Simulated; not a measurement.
## Gradients around a point defect in NaF with sulfur replacing F

Defect: sulfur replacing F, cell charge -1, 54 atoms; a supercell of NaF (rock salt type, Fm-3m) built from a COD entry, with all atoms left at the host's positions.

```cif
data_structure
_symmetry_space_group_name_H-M 'P 1'
_symmetry_Int_Tables_number 1
_cell_length_a 9.8429
_cell_length_b 9.8429
_cell_length_c 9.8429
_cell_angle_alpha 60.000
_cell_angle_beta 60.000
_cell_angle_gamma 60.000
_cell_volume 674.31
loop_
_atom_site_label
_atom_site_type_symbol
_atom_site_fract_x
_atom_site_fract_y
_atom_site_fract_z
_atom_site_occupancy
Na1 Na 0.00000 0.00000 0.00000 1
Na2 Na 0.00000 0.00000 0.33333 1
Na3 Na 0.00000 0.00000 0.66667 1
Na4 Na 0.00000 0.33333 0.00000 1
Na5 Na 0.00000 0.33333 0.33333 1
Na6 Na 0.00000 0.33333 0.66667 1
Na7 Na 0.00000 0.66667 0.00000 1
Na8 Na 0.00000 0.66667 0.33333 1
Na9 Na 0.00000 0.66667 0.66667 1
Na10 Na 0.33333 0.00000 0.00000 1
Na11 Na 0.33333 0.00000 0.33333 1
Na12 Na 0.33333 0.00000 0.66667 1
Na13 Na 0.33333 0.33333 0.00000 1
Na14 Na 0.33333 0.33333 0.33333 1
Na15 Na 0.33333 0.33333 0.66667 1
Na16 Na 0.33333 0.66667 0.00000 1
Na17 Na 0.33333 0.66667 0.33333 1
Na18 Na 0.33333 0.66667 0.66667 1
Na19 Na 0.66667 0.00000 0.00000 1
Na20 Na 0.66667 0.00000 0.33333 1
Na21 Na 0.66667 0.00000 0.66667 1
Na22 Na 0.66667 0.33333 0.00000 1
Na23 Na 0.66667 0.33333 0.33333 1
Na24 Na 0.66667 0.33333 0.66667 1
Na25 Na 0.66667 0.66667 0.00000 1
Na26 Na 0.66667 0.66667 0.33333 1
Na27 Na 0.66667 0.66667 0.66667 1
S28 S 0.16667 0.16667 0.16667 1
F29 F 0.16667 0.16667 0.50000 1
F30 F 0.16667 0.16667 0.83333 1
F31 F 0.16667 0.50000 0.16667 1
F32 F 0.16667 0.50000 0.50000 1
F33 F 0.16667 0.50000 0.83333 1
F34 F 0.16667 0.83333 0.16667 1
F35 F 0.16667 0.83333 0.50000 1
F36 F 0.16667 0.83333 0.83333 1
F37 F 0.50000 0.16667 0.16667 1
F38 F 0.50000 0.16667 0.50000 1
F39 F 0.50000 0.16667 0.83333 1
F40 F 0.50000 0.50000 0.16667 1
F41 F 0.50000 0.50000 0.50000 1
F42 F 0.50000 0.50000 0.83333 1
F43 F 0.50000 0.83333 0.16667 1
F44 F 0.50000 0.83333 0.50000 1
F45 F 0.50000 0.83333 0.83333 1
F46 F 0.83333 0.16667 0.16667 1
F47 F 0.83333 0.16667 0.50000 1
F48 F 0.83333 0.16667 0.83333 1
F49 F 0.83333 0.50000 0.16667 1
F50 F 0.83333 0.50000 0.50000 1
F51 F 0.83333 0.50000 0.83333 1
F52 F 0.83333 0.83333 0.16667 1
F53 F 0.83333 0.83333 0.50000 1
F54 F 0.83333 0.83333 0.83333 1
```

Sites (sets of like atoms) are named by element and the number of their first atom in this list.

The defect sits at fractional position (0.1667, 0.1667, 0.1667).

Computed with an electronic-structure code: DFT, PBE, plane waves and PAW, scalar-relativistic, 420 eV cutoff, Γ-centred 3×3×3 k-points, Fermi–Dirac smearing 0.01 eV, cell charge -1.

Conventions: |V_zz| ≥ |V_yy| ≥ |V_xx|, η = (V_xx − V_yy)/V_zz, C_Q = eQV_zz/h.

Moments used: Q(33S) = -69.40 mb; Q(23Na) = 104.0 mb. A dash for C_Q marks nuclei without such a moment.

(1) What gradients do the nuclei at and around the defect feel?

## Answers

(1) The run is not spin-polarised.

```json
{"site": "S", "atoms alike": "1", "distance (Å)": "0.00", "to the next image (Å)": "9.84", "V_zz (10²¹ V/m²)": "0.00", "η": "–", "C_Q (MHz)": "0"}
{"site": "Na2", "atoms alike": "6", "distance (Å)": "2.32", "to the next image (Å)": "8.36", "V_zz (10²¹ V/m²)": "-1.68", "η": "0.00", "C_Q (MHz)": "-4.23"}
{"site": "F29", "atoms alike": "12", "distance (Å)": "3.28", "to the next image (Å)": "6.56", "V_zz (10²¹ V/m²)": "-1.17", "η": "0.05", "C_Q (MHz)": "–"}
{"site": "Na1", "atoms alike": "8", "distance (Å)": "4.02", "to the next image (Å)": "6.96", "V_zz (10²¹ V/m²)": "-0.088", "η": "0.00", "C_Q (MHz)": "-0.222"}
{"site": "F42", "atoms alike": "6", "distance (Å)": "4.64", "to the next image (Å)": "7.34", "V_zz (10²¹ V/m²)": "-0.24", "η": "0.00", "C_Q (MHz)": "–"}
{"site": "Na6", "atoms alike": "12", "distance (Å)": "5.19", "to the next image (Å)": "5.19", "V_zz (10²¹ V/m²)": "0.11", "η": "0.21", "C_Q (MHz)": "0.277"}
{"site": "F32", "atoms alike": "8", "distance (Å)": "5.68", "to the next image (Å)": "5.68", "V_zz (10²¹ V/m²)": "0.25", "η": "0.00", "C_Q (MHz)": "–"}
{"site": "Na27", "atoms alike": "1", "distance (Å)": "6.96", "to the next image (Å)": "6.96", "V_zz (10²¹ V/m²)": "0.00", "η": "–", "C_Q (MHz)": "0"}
```

In the pure host every site is cubic and has no gradient, so all of these come from the defect and its images.

The impurity has 6 Na at 2.32 Å.

The defect repeats with the cell of 54 atoms, so it feels its images. Na6, F32 and Na27 lie about as near to a second image as to the first, so V_zz and η there (zeros too) aren't those beside a lone defect. A uniform background compensates the cell's charge. The neighbours have not yet relaxed around the defect (largest force 1.3 eV/Å), and relaxing can change the values around it severalfold.

The run behind this (54 atoms in its input) took 3.5 min on one thread of Arm Neoverse N1. Launch command: `dft run input.yaml --threads 1 --pin off --max-ram 3072MiB --backend cpu --events-out ev --progress --plain --runs-dir out`. The machine was shared, so the time is rough. The program was a development build.
